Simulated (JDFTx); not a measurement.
## HfPt under changes of volume

One of the cells (16.849 Å³/atom); the others are scaled copies at fixed shape and fractional positions:

```
Pt Hf
1.0
     3.23000    0.00000    0.00000
     0.00000    3.23000    0.00000
     0.00000    0.00000    3.23000
Pt Hf
1 1
Direct
  0.50000 0.50000 0.50000
  0.00000 0.00000 0.00000
```

```yaml
Program: JDFTx 1.7.0 (patched build)
Functional: PBE
Potentials_or_basis: PseudoDojo-SR-PBE-0.5-standard
Cutoff: 1143 eV
Density_cutoff: 9143 eV
k_mesh: 8 × 8 × 8
Occupations: fermi-dirac, width 0.05 eV
Spin: no spin polarisation
```

```csv
volume (Å³/atom),energy over the lowest point (meV/atom),pressure (GPa)
15.838,?,?
16.175,201.02,32.8
16.512,138.51,26.7
16.849,88.12,21.1
17.186,48.84,16.0
17.523,19.76,11.4
17.860,0.00,7.2
```

**Question.** What does the run at 15.838 Å³/atom give?

**Answer.** Energy over the lowest point 276.89 meV/atom; pressure 39.6 GPa.

Worked out: A Birch-Murnaghan fit of order 3 (a polynomial in V^(-2/3)) to the other rows has no minimum within the range. It gives 276.79 meV/atom at 15.838 Å³/atom, against the run's 276.89, and -dE/dV = 39.4 GPa, against 39.6.

Energies are extrapolated to zero smearing.

Run times: 7 timed runs behind this (PBE equation of state; inputs of 2 atoms) took 54 to 66 s of wall time each (median 56 s), on one thread of Intel Xeon 6975P-C (Granite Rapids). Launch command: `jdftx -c 1 -i HfPt.in -o HfPt.out`. The hosts were shared with other jobs, which can slow a run.
